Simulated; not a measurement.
Input and command of a plane-wave DFT calculation:

```yaml
crystal:
  lattice:
    - [3.0640472974, 0.0, 0.0]
    - [-1.5320236487, 2.653542798, 0.0]
    - [0.0, 0.0, 15.1185182033]
  atoms:
    - { symbol: Ti, position: [0.3396570261, 0.6694855688, 0.8430912293] }
    - { symbol: Ti, position: [0.6525574946, 0.3303380747, 0.3445667528] }
    - { symbol: Ti, position: [0.6714146112, 0.3435346413, 0.1540702941] }
    - { symbol: Ti, position: [0.3318233088, 0.6568715554, 0.6532255146] }
    - { symbol: Ti, position: [-0.0061174536, -0.005286015, 0.0025088396] }
    - { symbol: Ti, position: [-0.0112141157, 0.0035886791, 0.4994920614] }
    - { symbol: C, position: [0.6495452884, 0.3237546251, 0.9172694403] }
    - { symbol: C, position: [0.3355487394, 0.6712348335, 0.417462283] }
    - { symbol: C, position: [0.6955700967, 0.3352243758, 0.5851611442] }
    - { symbol: C, position: [0.341215004, 0.6712536613, 0.0831524407] }
basis:
  ecutwfc: 500
kpoints:
  mp_grid: { grid: [12, 12, 4] }
hamiltonian:
  xc: r2scan
scf:
  occupations: { method: gaussian, width: 0.15 }
output:
  forces: true
  stress: true
  eigenvalues: true
```

```bash
dft run input.yaml --threads 2 --pin off --max-ram 5120MiB --backend cpu --events-out ev --progress --plain --runs-dir out
```

Processor: Intel(R) Xeon(R) 6975P-C (Granite Rapids), 2 threads, on a host shared with other jobs.

Question: How long does it run, and how much memory does it take?

Answer: About 86 s on 2 threads of Intel(R) Xeon(R) 6975P-C (Granite Rapids) (shared host), peak memory 1.9 GiB. It solves 54 bands at 292 k points (the mesh reduced by symmetry) with about 3151 plane waves, in 12 SCF iterations.
